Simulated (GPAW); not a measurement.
Runs of GPAW 26.7.0 on SiC (Moissanite). The structure is hexagonal, space group P6_3mc (No. 186). Conventional cell: a = 3.076 Å, b = 3.076 Å, c = 5.048 Å, α = 90.00°, β = 90.00°, γ = 120.00°. Si (site symmetry 3m) is surrounded by 4 C at 1.87 to 1.94 Å. C (site symmetry 3m) has 4 Si at 1.87 to 1.94 Å as nearest neighbours. 

```csv
task,level,potentials or basis,cell,k mesh,cutoff (eV),smearing,optimizer,fmax,max steps,band path,band points,mesh quality,gap on the mesh (eV),pressure (GPa),relaxed volume (Å³/atom),largest force (eV/Å)
relaxation of cell and atoms,revPBE+D4,"the program's PAW data sets (release 1.2.1) made for this functional, pw",relaxed,7 × 7 × 4,800,fermi-dirac 0.05 eV,BFGS,0.02 eV/Å,60,-,-,not flagged,2.59,0.0,10.25,0.01
relaxation of cell and atoms,PBE+D3(BJ),"GPAW PAW data sets (gpaw-data 1.2.1), pw",relaxed,7 × 7 × 4,800,fermi-dirac 0.05 eV,LBFGS,0.02 eV/Å,100,-,-,not flagged,2.58,0.0,(c),0.01
band structure,C09-vdW,"GPAW PAW data sets (gpaw-data 1.2.1), pw",as given,7 × 7 × 4,800,fermi-dirac 0.05 eV,-,-,-,"GMKGALHA,LM,KH",80,not flagged,-,-,-,0.78
band structure,OLYP,"PAW data sets generated in the run's folder for this functional, pw",as given,7 × 7 × 4,800,fermi-dirac 0.05 eV,-,-,-,"GMKGALHA,LM,KH",100,not flagged,-,3.6,-,0.76
relaxation of cell and atoms,BP86,"PAW data sets generated in the run's folder for this functional, pw",relaxed,7 × 7 × 4,800,fermi-dirac 0.05 eV,BFGS,0.02 eV/Å,60,-,-,not flagged,2.70,0.0,10.61,-
phonons,PBE+D4,"GPAW PAW data sets (gpaw-data 1.2.1), pw",relaxed,10 × 10 × 5,800,fermi-dirac 0.05 eV,-,-,-,-,-,not flagged,2.42,0.0,-,-
relaxation of cell and atoms,PBEsol+D3(BJ),"PAW data sets generated in the run's folder for this functional, pw",relaxed,7 × 7 × 4,800,fermi-dirac 0.05 eV,BFGS,0.02 eV/Å,60,-,-,not flagged,2.42,0.0,10.22,0.01
relaxation of cell and atoms,OLYP,"PAW data sets generated in the run's folder for this functional, pw",relaxed,7 × 7 × 4,800,fermi-dirac 0.05 eV,FIRE,0.02 eV/Å,100,-,-,not flagged,2.74,-0.2,(a),0.01
band structure,LDA,"PAW data sets generated in the run's folder for this functional, pw",as given,7 × 7 × 4,800,fermi-dirac 0.05 eV,-,-,-,"GMKGALHA,LM,KH",60,not flagged,-,-2.8,-,0.74
relaxation of cell and atoms,PBEsol,"PAW data sets generated in the run's folder for this functional, pw",relaxed,7 × 7 × 4,800,fermi-dirac 0.05 eV,LBFGS,0.01 eV/Å,60,-,-,not flagged,2.44,-0.1,(b),0.01
band structure,RPBE,"the program's PAW data sets (release 1.2.1) made for this functional, pw",as given,7 × 7 × 4,800,fermi-dirac 0.05 eV,-,-,-,"GMKGALHA,LM,KH",80,not flagged,-,8.3,-,0.78
```

Alike in all rows: no spin polarisation.

**Question.** Estimate the missing entries.

**Answer.** (a) 10.50; (b) 10.40; (c) 10.34.

Caveats: an odd mesh through Γ misses points on the zone boundary, where band edges often lie (some runs); the real-space grid changes only in steps as the cell moves (some runs); the PAW data sets were made with another functional, which shifts forces and pressure a little (some runs); the LO-TO splitting is left out (some runs).

Not every run made on this cell is shown here.

Run times: 11 timed runs behind this needed 44 s to 20 min of wall time each (median 2.1 min), on one thread of various Arm Neoverse and Intel Xeon processors. Of these: LDA band structure (4 atoms), 44 s; RPBE band structure (4 atoms), 67 s; BP86 cell relaxation (4 atoms), 1.9 min; PBEsol+D3(BJ) cell relaxation (4 atoms), 2.4 min; revPBE+D4 cell relaxation (4 atoms), 4.7 min; PBE+D4 phonon run, 20 min. Each time covers all that its run computed. The hosts were shared with other jobs.
